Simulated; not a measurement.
# WN: LAPW beside PAW

Does the method matter for WN? The same cell, functional and mesh are run with full-potential LAPW, frozen-core PAW and datasets made for this crystal.

Computed with an electronic-structure code (DFT PBE, scalar-relativistic, unless a step's input says otherwise).

### Step 1. The starting structure

The structure is hexagonal, space group P-6m2 (No. 187). The conventional cell has a = 2.890 Å, b = 2.890 Å, c = 2.830 Å, α = 90.00°, β = 90.00°, γ = 120.00°. Around W (site symmetry -6m2) lie 6 N at 2.19 Å. N (site symmetry -6m2) is surrounded by 6 W at 2.19 Å.

As a file:

```
W N
1.0
     2.89000    0.00000    0.00000
    -1.44500    2.50281    0.00000
     0.00000    0.00000    2.83000
W N
1 1
Direct
  0.33333 0.66667 0.50000
  0.00000 0.00000 0.00000
```

The geometry is a database entry used as it stands. It may stem from high pressure or temperature, or be incomplete, so it serves as a test cell.

Atoms are numbered in the order of the input: W1, N2.

### Step 2. Full-potential LAPW

Input file input.yaml:

```yaml
crystal:
  lattice:
    - [2.8899985204, 0.0, 0.0]
    - [-1.4449992602, 2.5028121356, 0.0]
    - [0.0, 0.0, 2.83]
  atoms:
    - { symbol: W, position: [0.3333333333, 0.6666666667, 0.5] }
    - { symbol: "N", position: [0.0, 0.0, 0.0] }
kpoints:
  mp_grid: { grid: [16, 16, 14] }
  band_path:
    path:
      - [0.0, 0.0, 0.0]
      - [0.5, 0.0, 0.0]
      - [0.3333333333, 0.3333333333, 0.0]
      - [0.0, 0.0, 0.0]
      - [0.0, 0.0, 0.5]
      - [0.5, 0.0, 0.5]
      - [0.3333333333, 0.3333333333, 0.5]
      - [0.0, 0.0, 0.5]
      - [0.5, 0.0, 0.5]
    npoints: 8
scf:
  occupations: { method: fermi_dirac, width: 0.05 }
hamiltonian:
  xc: pbe
  pseudopotentials: { kind: all_electron, lapw: { basis_error: 0.0005 } }
output:
  forces: true
  stress: true
  eigenvalues: true
  fatbands: true
  populations: true
  dos: { projected: true, de: 0.2, e_range: [-14, 8] }
```

### Step 3. Frozen-core PAW

input.yaml, as its differences from that of step 2:

```diff
@@ -26,3 +26,3 @@
   xc: pbe
-  pseudopotentials: { kind: all_electron, lapw: { basis_error: 0.0005 } }
+  pseudopotentials: { kind: paw }
 output:
@@ -31,4 +31,5 @@
   eigenvalues: true
-  fatbands: true
+  efg: { contact_densities: true }
   populations: true
+  bader: true
   dos: { projected: true, de: 0.2, e_range: [-14, 8] }
```

### Step 4. Datasets made for this crystal

input.yaml, as its differences from that of step 3:

```diff
@@ -26,3 +26,3 @@
   xc: pbe
-  pseudopotentials: { kind: paw }
+  pseudopotentials: { kind: all_electron, datasets: crystal }
 output:
@@ -32,4 +32 @@
   efg: { contact_densities: true }
-  populations: true
-  bader: true
-  dos: { projected: true, de: 0.2, e_range: [-14, 8] }
```

(Steps that only read results are left out.)

**Question.** What will these runs give? Wanted: pressure; gap; Bader charges.

The runs gave:

```
           quantity                                           value
           pressure  LAPW 5.08, PAW 4.97, crystal datasets 5.08 GPa
         gap (LAPW)                                            none
Bader charges (PAW)                            W1 +1.45, N2 -1.45 e
```

**Reading.** At this geometry the cell is under compression of 5.1 GPa, so it would expand if let go. The count of 51 electrons in bands leaves a band partly filled, so there is no gap. Within 0.3 eV of the Fermi level the largest projected share is W 5d (80 %). The projection holds only the free atom's occupied shells (W 6s, W 5d, N 2s, N 2p in this range). The field gradient at W1, the largest by crystal datasets, is 13.91 by PAW and 14.56 by crystal datasets (10²¹ V/m²), within 5 %. No spin–orbit coupling: at heavy atoms the gradients can be off by tens of per cent for that reason. In pressure, PAW differs from LAPW by -0.12 GPa. LAPW took about 3 times as long as PAW (2.1 min against 36 s, on a shared host and with the outputs that each input asks for). Spin-orbit coupling is left out, though the cell holds W; in elements this heavy it can shift bands and gaps by tenths of an eV. WN has an odd count of electrons, so a run without spin can force a false metal and spoil its energy.
